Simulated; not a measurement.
**How far is PAW off for RbTeAu?**

```
Rb Te Au
1.0
     5.93600    0.00000    0.00000
     0.00000    5.07800    0.00000
     0.00000    0.00000    7.20500
Rb Te Au
2 2 2
Direct
  0.25000 0.50000 0.70730
  0.75000 0.50000 0.29270
  0.25000 0.00000 0.29650
  0.75000 0.00000 0.70350
  0.00000 0.00000 0.00000
  0.50000 0.00000 0.00000
```

Atoms are numbered in the order listed.

The cell is COD entry 1510283, as deposited and not checked against the literature; nothing was relaxed.

Spin–orbit coupling is left out, though it moves levels of the heavy atoms by tenths of an eV or more.

All numbers are computed: DFT, PBE, PAW with the program's default frozen-core files, scalar-relativistic; DFT, PBE, all-electron PAW with datasets made for the crystal, scalar-relativistic; DFT, PBE, all-electron LAPW, scalar-relativistic.

For PAW: a Γ-centred 5×6×4 k mesh, Fermi–Dirac smearing of 0.08 eV, cutoff 420 eV, no spin polarisation. The crystal-made all-electron datasets (AE datasets) take a cutoff of 280 eV at this cell. LAPW targets a basis error of 1 meV/atom. The runs share mesh, smearing and spin set-up. Plane-wave (PAW) pressures include the program's estimate of the Pulay term.

Stress and pressure are positive in compression.

Levels count from the top of the valence band.

| quantity | PAW | AE datasets | LAPW |
| --- | --- | --- | --- |
| pressure (GPa) | 1.86 | 1.86 | 1.86 |
| stress xx (GPa) | 1.90 | 1.91 | 1.91 |
| stress yy (GPa) | 1.06 | 1.06 | 1.06 |
| stress zz (GPa) | 2.60 | 2.61 | 2.61 |
| force on Rb1, z (eV/Å) | -0.015 | -0.015 | -0.015 |
| force on Te3, z (eV/Å) | 0.557 | 0.559 | 0.558 |
| band gap (eV) | 0.900 | 0.901 | 0.901 |
| highest filled level at S (eV) | -1.377 | -1.376 | -1.376 |
| lowest empty level at S (eV) | 2.775 | 2.776 | 2.776 |
| highest filled level at U (eV) | -0.764 | -0.763 | -0.763 |
| lowest empty level at U (eV) | 1.909 | 1.913 | 1.913 |
| highest filled level at Y (eV) | -0.781 | -0.777 | -0.777 |
| lowest empty level at Y (eV) | 1.742 | 1.744 | 1.744 |

PAW's pressure differs from the LAPW value by about 0.01 GPa or less.

Time and hardware: 3 timed runs behind this (inputs of 6 atoms) took 57 s to 6.6 min of wall time each, on 2 threads of Arm Neoverse V1. Launch command: `dft run input.yaml --threads 2 --pin off --max-ram 6144MiB --backend cpu --events-out ev --progress --plain --runs-dir out`. The hosts were shared, and the program was a development build.
